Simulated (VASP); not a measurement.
The system is Ga2Cu.

```
CELL_PARAMETERS angstrom
2.83000 0.00000 0.00000
0.00000 2.83000 0.00000
0.00000 0.00000 5.83900
ATOMIC_POSITIONS crystal
Ga 0.50000 0.50000 0.70500
Ga 0.50000 0.50000 0.29500
Cu 0.00000 0.00000 0.00000
```

- Program: VASP 6.6.1
- Task: single point
- Functional: PBE
- Potentials or basis: VASP PAW PBE potentials, release 64 (Ga_d, Cu)
- Cutoff: 520 eV
- k mesh: 9 × 9 × 5
- Occupations: fermi-dirac, width 0.05 eV
- Spin: no spin polarisation

On this cell: pressure 1.6 GPa; largest force 0.926 eV/Å; band gap on the k mesh none (metal or under the smearing width).

The same run follows on a disturbed copy (atoms moved at random, drawn with an rms of 0.05 Å):

```xyz
3
Lattice="2.8300 0.0000 0.0000 0.0000 2.8300 0.0000 0.0000 0.0000 5.8390" Properties=species:S:1:pos:R:3 pbc="T T T"
Ga    1.4222    1.4006    4.1304
Ga    1.4591    1.4277    1.7245
Cu   -0.0434   -0.0302   -0.0226
```

Q: What does the disturbed cell give?

A: The energy (extrapolated to zero smearing) moves by -0.3 meV/atom; pressure 1.7 GPa; largest force 0.872 eV/Å; band gap on the k mesh none (metal or under the smearing width).

Forces on the atoms (eV/Å):
```
Ga  -0.092 -0.036  0.733
Ga  -0.084 -0.038 -0.867
Cu   0.176  0.074  0.134
```

Stress tensor (GPa, compression positive):
```
 0.90  0.07 -0.15
 0.07  0.95 -0.15
-0.15 -0.15  3.32
```

Of two timed runs behind this (PBE single point; inputs of 3 atoms), the shorter took 33 s of wall time and the longer 2.2 min, on one MPI rank of AMD EPYC 9R45 (Zen 5). Launch command: `mpirun -np 1 vasp_std > vasp.out`. The hosts were shared with other jobs.
